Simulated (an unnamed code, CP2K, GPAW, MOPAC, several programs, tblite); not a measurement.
# Te2W from cheap methods to r2SCAN

Aim: run Te2W through methods of unlike cost and see what each gets, and at what price.

Method: no spin polarisation, static lattice; gaps from single points on the cell relaxed beforehand with r²SCAN+rVV10, in MOPAC, tblite, CP2K, the unnamed code, GPAW (versions at each run).

4 further runs of the same task are left out: 4 set aside as unsound or not needed.

## Step 1: Starting point

It takes space group P6_3/mmc (No. 194, hexagonal). The conventional cell has a = 3.539 Å, b = 3.539 Å, c = 14.205 Å, α = 90.00°, β = 90.00°, γ = 120.00°. Te (site symmetry 3m) has 3 W at 2.72 Å in its first shell of neighbours. Around W (site symmetry -6m2) lie 6 Te at 2.72 Å.

Structure file:

```cif
data_structure
_symmetry_space_group_name_H-M 'P 1'
_symmetry_Int_Tables_number 1
_cell_length_a 3.5390
_cell_length_b 3.5390
_cell_length_c 14.2054
_cell_angle_alpha 90.000
_cell_angle_beta 90.000
_cell_angle_gamma 120.000
_cell_volume 154.08
loop_
_atom_site_label
_atom_site_type_symbol
_atom_site_fract_x
_atom_site_fract_y
_atom_site_fract_z
_atom_site_occupancy
Te1 Te 0.33333 0.66667 0.37671 1
Te2 Te 0.66667 0.33333 0.62329 1
Te3 Te 0.66667 0.33333 0.87663 1
Te4 Te 0.33333 0.66667 0.12337 1
W1 W 0.33333 0.66667 0.74996 1
W2 W 0.66667 0.33333 0.25004 1
```

The structure type (database structure) is imposed and need not be the compound's stable one.

**Question.** The methods are PM6, PM7, GFN1-xTB (tblite), GFN2-xTB (tblite), PBE/DZVP, PBE/SZV, coarse PBE, GLLB-SC, PBE, r2SCAN. What gap does r2SCAN give on this cell, and which other methods (full PBE left aside) come nearest to r2SCAN and farthest in gap?

```
                                      quantity                                                                   value
                                        r2SCAN                                                             gap 0.98 eV
gap: nearest and farthest of the other methods  PBE/DZVP, coarse PBE (about 0.11 eV off); GFN2-xTB (tblite) (-0.52 eV)
```

In words: For the gap (full PBE left aside), PBE/DZVP, coarse PBE tie for nearest to r2SCAN; GFN2-xTB (tblite) is farthest. A minimal basis or a coarse cutoff and mesh shifts results by its own error, so closeness to r2SCAN can be chance. Cluster runs see only the k-points that fold onto the zone centre, so their gaps can miss the band edges. GLLB-SC is compared with its derivative discontinuity added. PM7, PM6 ended in an unphysical state and are left out of the comparison. No r2SCAN modulus is at hand, so moduli aren't ranked. CPU times: 2.9 s (coarse PBE); r2SCAN (39 s). r2SCAN is a yardstick, not the truth: it usually gives gaps below the measured ones. Spin-orbit coupling is left out throughout.

Hardware for the timed runs behind this: 1 to 2 threads of Arm Neoverse V2. The hosts were shared, and the unnamed code was a development build.
